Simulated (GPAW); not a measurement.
PtS, 4 atoms in the cell. The structure is tetragonal, space group P4_2/mmc (No. 131). The conventional cell has a = 3.494 Å, b = 3.494 Å, c = 6.116 Å, α = 90.00°, β = 90.00°, γ = 90.00°. Pt (site symmetry mmm) has 4 S at 2.32 Å as nearest neighbours. S (site symmetry -4m2) has 4 Pt at 2.32 Å as nearest neighbours. The cell comes from a database or a generator and needn't be the stable form of this composition.

* Program: GPAW 26.7.0
* Task: relaxation of cell and atoms
* Functional: PBEsol
* Potentials or basis: PAW data sets generated in the run's folder for this functional
* Cutoff: 600 eV
* Basis: pw
* k mesh: 6 × 6 × 3
* Occupations: fermi-dirac, width 0.05 eV
* Spin: no spin polarisation
* Maxiter: 150
* Optimizer: BFGS
* Fmax: 0.02 eV/Å
* Max steps: 60
* Convergence: density=1e-05 forces=0.0001

Potentials or basis: PAW data sets generated in the run's folder for this functional, pw.

Command:

```console
$ gpaw-setup -f PBEsol Pt S
$ OMP_NUM_THREADS=1 python run.py
```

Hardware: 1 thread of Arm Neoverse V1, with other jobs on the host.

How long does it take, and how much memory?

Wall time 2.6 min on 1 thread of Arm Neoverse V1, on a shared host, peak memory 0.28 GiB. Counts: scf iterations 34, plane waves 2524, bands 39, k points 32, ion steps 3.
